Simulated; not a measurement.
## AlCu: enthalpy against pressure

AlCu, P-1, a = 4.059 Å, b = 6.308 Å, c = 6.325 Å, α, β, γ = 65.4°, 71.2°, 71.2°. The structure is a Materials Project entry; whether it is the stable form wasn't checked. The program: PBEsol, PAW, 420 eV, Γ-centred 10×6×6 mesh on 10 atoms, Gaussian smearing 0.10 eV; no spin polarisation. Cell and atoms are relaxed at each pressure, and no other structure is tried, so the rows at high pressure may lie past a change of phase. y is the enthalpy over the state at zero pressure; there V0 = 13.604 Å³/atom. The pressures are the targets, met within 0.01 GPa.

| P (GPa) | y (eV/atom) |
| --- | --- |
| -2.0 | -0.1712 |
| 0.0 | 0.0000 |
| 2.0 | 0.1685 |
| 5.0 | ? |
| 10.0 | 0.8193 |
| 20.0 | 1.5909 |

Q: Fit y = c1 P + c2 P² + c3 P³ to the other rows, say what c1 and c2 mean, and predict the missing value.

A: Least squares on the rows shown. y = 0.084918 P − 0.00032904 P² + 3.0199×10⁻⁶ P³. Since dH/dP = V, c1 is V0: 0.084918 eV/GPa × 160.2 = 13.604 Å³ against 13.604; c2 = −V0/(2B0) gives B0 = 129 GPa, where a Birch–Murnaghan fit to the volumes of the same runs (not shown) gives 125 GPa. At P = 5.0 the fit asked for gives 0.4167 eV/atom. The run gave 0.4166 eV/atom, so the fit is 0.0001 eV/atom too high, a small miss on the scale of the series.

Run times: 6 of the runs behind this (inputs of 10 atoms) needed 2.8 to 5.7 min of wall time each (median 3.1 min), on 2 threads of Arm Neoverse V1 or Arm Neoverse V2. Of these: PBEsol cell relaxation, 5.7 min. The hosts were shared, so the times are rough. The program was a development build.
